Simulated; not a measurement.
Write the native input for the program that does the following.

- Task: single point
- Functional: PBE
- Potentials or basis: built-in PAW
- Cutoff: 420 eV (not typed: the program's choice for these potentials)
- k mesh: 8 × 8 × 5
- Occupations: fermi-dirac, width 0.05 eV
- Spin: collinear spin, ferromagnetic start
- Starting moments: [0.0, 0.0, 3.0] μB

Crystal: CrTe2.

```
Te Cr
1.0
     3.86326    0.00000    0.00000
    -1.93163    3.34568    0.00000
     0.00000    0.00000    6.19955
Te Cr
2 1
Direct
  0.66667 0.33333 0.74788
  0.33333 0.66667 0.25212
  0.00000 0.00000 0.50000
```

The cell is a database's computed one.

The input as run:

input.yaml

```yaml
crystal:
  lattice:
    - [3.8632595901, 0.0, 0.0]
    - [-1.9316297951, 3.3456809465, 0.0]
    - [0.0, 0.0, 6.1995532122]
  atoms:
    - { symbol: Te, position: [0.6666666667, 0.3333333333, 0.74787547] }
    - { symbol: Te, position: [0.3333333333, 0.6666666667, 0.25212453] }
    - { symbol: Cr, position: [0.0, 0.0, 0.5], spin: 3.0 }
hamiltonian:
  xc: pbe
  pseudopotentials: { kind: paw }
magnetization:
  spin_polarized: true
kpoints:
  mp_grid: { grid: [8, 8, 5] }
scf:
  occupations: { method: fermi_dirac, width: 0.05 }
output:
  forces: true
  stress: true
  eigenvalues: true
  write_density: true
  write_potential: true
  elf: true
  volumetric_format: npy
```

Potentials or basis: built-in PAW.

The run is started by

```console
$ dft run input.yaml --threads 2 --pin off --max-ram 5120MiB --backend cpu --events-out ev --progress --plain --runs-dir out
```

It gave:

```json
{"Pressure": "-0.6 GPa", "Largest force": "0.043 eV/Å", "Band gap on the k mesh": "none (metal or under the smearing width)", "Net moment": "2.52 μB per cell", "Absolute moment": "3.45 μB per cell", "Site moments": "Te -0.14; Cr +2.74 μB"}
```

Caveat: this functional lacks dispersion, which binds the layers, so the pressure and a relaxed spacing across them are unreliable; a cell with one magnetic atom can't hold antiferromagnetic order, which such compounds often take.

It took 9.8 s on 2 threads of Arm Neoverse V1 (shared host), peak memory 0.47 GiB.
